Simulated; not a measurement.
Trial inputs on Na$_{3}$N

All trials start from this input:

```yaml
crystal:
  lattice:
    - [4.745958, 0.0, 0.0]
    - [0.0, 4.745958, 0.0]
    - [0.0, 0.0, 4.745958]
  atoms:
    - { symbol: Na, position: [0.5, 0.0, 0.0] }
    - { symbol: Na, position: [0.0, 0.0, 0.5] }
    - { symbol: Na, position: [0.0, 0.5, 0.0] }
    - { symbol: "N", position: [0.0, 0.0, 0.0] }
basis:
  ecutwfc: 420
kpoints:
  mp_grid: { grid: [4, 4, 4] }
hamiltonian:
  xc: pbe
scf:
  occupations: { method: gaussian, width: 0.1 }
output:
  forces: true
  stress: true
  eigenvalues: true
```

Command:

```bash
dft run input.yaml --threads 1 --pin off --max-ram 1331MiB --backend cpu --events-out ev --progress --plain --runs-dir out
```

The run converges in 7 SCF iterations on 10 irreducible k-points: pressure -0.03 GPa, no gap.

The inputs are trials, many of them unsound on purpose. Their numbers show the effect of the settings and aren't properties of the material. Each trial's input is given as a difference from the reference's; energies are extrapolated to zero smearing where there is one, and pressure is positive in compression. Charged cells sit in a uniform background, and their pressures hang on that convention.

Trial 1 (volume scaled):

```diff
 crystal:
   lattice:
-    - [4.745958, 0.0, 0.0]
-    - [0.0, 4.745958, 0.0]
-    - [0.0, 0.0, 4.745958]
+    - [4.8390396315, 0.0, 0.0]
+    - [0.0, 4.8390396315, 0.0]
+    - [0.0, 0.0, 4.8390396315]
+total_charge: -1
 basis:
-  ecutwfc: 420
+  ecutwfc: 530
 kpoints:
-  mp_grid: { grid: [4, 4, 4] }
+  mp_grid: { kspacing: 1.1 }
 scf:
-  occupations: { method: gaussian, width: 0.1 }
+  occupations: { method: fermi_dirac, width: 0.41 }
+relax:
+  adjacent_minimum: "off"
+  f_tol: 0.01
+  max_steps: 10
```

The relaxation ends after 1 step and 8 SCF iterations, 0.00 meV per atom in free energy under its start, at 28.33 Å³/atom: pressure -3.87 GPa (with the neutralising background of the charged cell), no gap. It warns that the SCF threshold is loose for the stress.

Trial 2:

```diff
 basis:
-  ecutwfc: 420
+  ecutwfc: 300
+  xc_grid: 1
 kpoints:
-  mp_grid: { grid: [4, 4, 4] }
+  mp_grid: { grid: [2, 2, 2] }
```

The run converges in 7 SCF iterations on 4 irreducible k-points: energy 158 meV per atom above the reference, pressure 0.27 GPa, no gap. It warns that the cutoff lies under the recommended one, 420 eV for these potentials.

Wall times with 4 atoms in the input: PBE single point (2 runs), 1.4 to 3 s each; PBE relaxation, 3.8 s. They ran on one thread (processor not recorded). The times give a sense of scale, and aren't a controlled comparison. The program was a development build.
